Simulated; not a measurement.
# SbSI: further runs on the relaxed cell

One table from this session's results is given with a row withheld; the runs are named, their logs left out.

Method: DFT PBE+D3(BJ), scalar-relativistic, plane waves, PAW.

2 further runs of the same task are left out: 2 set aside as unsound or not needed.

### The starting structure

It takes space group Pnma (No. 62, orthorhombic). Conventional cell: a = 8.443 Å, b = 4.059 Å, c = 10.107 Å, α = 90.00°, β = 90.00°, γ = 90.00°. Around Sb (site symmetry m) lie 3 S at 2.51 to 2.69 Å and 2 I at 3.12 Å. Around S (site symmetry m) lie 3 Sb at 2.51 to 2.69 Å. I (site symmetry m) is surrounded by 2 Sb at 3.12 Å.

As a file:

```cif
data_structure
_symmetry_space_group_name_H-M 'Pnma'
_symmetry_Int_Tables_number 62
_cell_length_a 8.4428
_cell_length_b 4.0590
_cell_length_c 10.1067
_cell_angle_alpha 90.000
_cell_angle_beta 90.000
_cell_angle_gamma 90.000
_cell_volume 346.35
loop_
_atom_site_label
_atom_site_type_symbol
_atom_site_symmetry_multiplicity
_atom_site_Wyckoff_symbol
_atom_site_fract_x
_atom_site_fract_y
_atom_site_fract_z
_atom_site_occupancy
Sb1 Sb 4 c 0.12525 0.25000 0.87636 1
S1 S 4 c 0.84227 0.25000 0.95161 1
I1 I 4 c 0.50954 0.25000 0.17068 1
```

It is the result of an earlier relaxation at this level (volume 28.86 Å³/atom; gap on the mesh: 1.58 eV).

Set-up of the first run:

File input.yaml:

```yaml
crystal:
  lattice:
    - [8.4427899202, 0.0, 0.0]
    - [0.0, 4.0590058079, 0.0]
    - [0.0, 0.0, 10.106669852]
  atoms:
    - { symbol: Sb, position: [0.1252501106, 0.25, 0.8763573966] }
    - { symbol: Sb, position: [0.8747498894, 0.75, 0.1236426034] }
    - { symbol: Sb, position: [0.6252501106, 0.25, 0.6236426034] }
    - { symbol: Sb, position: [0.3747498894, 0.75, 0.3763573966] }
    - { symbol: S, position: [0.8422700669, 0.25, 0.9516148236] }
    - { symbol: S, position: [0.1577299331, 0.75, 0.0483851764] }
    - { symbol: S, position: [0.3422700669, 0.25, 0.5483851764] }
    - { symbol: S, position: [0.6577299331, 0.75, 0.4516148236] }
    - { symbol: I, position: [0.5095359662, 0.25, 0.1706832423] }
    - { symbol: I, position: [0.4904640338, 0.75, 0.8293167577] }
    - { symbol: I, position: [0.0095359662, 0.25, 0.3293167577] }
    - { symbol: I, position: [0.9904640338, 0.75, 0.6706832423] }
basis:
  ecutwfc: 420
kpoints:
  mp_grid: { grid: [4, 8, 4] }
hamiltonian:
  xc: pbesol
scf:
  occupations: { method: gaussian, width: 0.02 }
output:
  forces: true
  stress: true
  eigenvalues: true
relax:
  adjacent_minimum: "off"
  f_tol: 0.005
  max_steps: 50
  cell: { stress_tol: 0.05 }
```

Started as:

```sh
dft run input.yaml --threads 8 --pin off --max-ram 22528MiB --backend cpu --events-out ev --progress --plain --runs-dir out
```

Among the steps run: The cell under PBEsol; Relaxing with PBE; The cell under LDA.

One table of the session follows, with a row left open; its other results are not shown here.

It belongs to the step «One structure, several functionals». 

| functional | a (Å) | b (Å) | c (Å) | volume (Å³/atom) | gap on the mesh (eV) |
| --- | --- | --- | --- | --- | --- |
| PBE+D3(BJ) | 8.443 | 4.059 | 10.107 | 28.86 | 1.58 |
| PBEsol | ? | ? | ? | ? | ? |
| PBE | 9.042 | 4.119 | 10.908 | 33.85 | 1.65 |
| LDA | 8.292 | 4.013 | 9.941 | 27.57 | 1.48 |

**Question.** Estimate the row for PBEsol.

The run gave: a (Å): 8.460; b (Å): 4.036; c (Å): 10.187; volume (Å³/atom): 28.99; gap on the mesh (eV): 1.52. In the column «a (Å)» it lies between PBE+D3(BJ) (8.443) and PBE (9.042).

Wall time of the runs with 12 atoms in the input, where recorded: LDA cell relaxation, 3.1 min; PBEsol cell relaxation, 3.2 min; PBE cell relaxation, 3.7 min. They ran on 8 threads of Arm Neoverse N1. This isn't a like-for-like benchmark. The hosts were shared, so the times are rough. The program was a development build.
